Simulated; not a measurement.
# HgS under changes of volume

One of the cells (25.047 Å³/atom); the others are scaled copies at fixed shape and fractional positions:

```
Hg S
1.0
     0.00000    2.92585    2.92585
     2.92585    0.00000    2.92585
     2.92585    2.92585    0.00000
Hg S
1 1
Direct
  0.00000 0.00000 0.00000
  0.75000 0.75000 0.75000
```

Measurements of this composition are mostly on another form, of space group No. 152.

| Property | Result |
| --- | --- |
| Program | unnamed code |
| Functional | PBE |
| Potentials or basis | all-electron LAPW, scalar-relativistic |
| Cutoff | 269 eV (chosen from the basis error) |
| Basis error allowed | 0.0005 eV/atom |
| k mesh | 8 × 8 × 8 |
| Occupations | fermi-dirac, width 0.05 eV |
| Spin | no spin polarisation |

```csv
volume (Å³/atom),energy over the lowest point (meV/atom),pressure (GPa)
23.544,84.51,9.3
24.045,58.43,7.4
24.546,37.86,5.8
25.047,22.23,4.3
25.548,?,?
26.049,3.73,1.7
26.550,0.00,0.7
```

**Question.** What does the run at 25.548 Å³/atom give?

**Answer.** Energy over the lowest point 11.00 meV/atom; pressure 2.9 GPa.

Worked out: A Birch-Murnaghan fit of order 3 (a polynomial in V^(-2/3)) to the other rows has its minimum at 26.89 Å³/atom, just outside them, with B0 = V·E''(V) = 50 GPa and B' = 4.9. It gives 11.00 meV/atom at 25.548 Å³/atom, against the run's 11.00, and -dE/dV = 2.9 GPa, against 2.9.

Energies are extrapolated to zero smearing.

Time and hardware: 7 timed runs behind this (PBE single point; inputs of 2 atoms) took 15 to 16 s of wall time each (median 16 s), on one thread of Arm Neoverse V2. Launch command: `dft run input.yaml --threads 1 --pin off --max-ram 3072MiB --backend cpu --events-out ev --progress --plain --runs-dir out`. The hosts were shared with other jobs. The program was a development build.
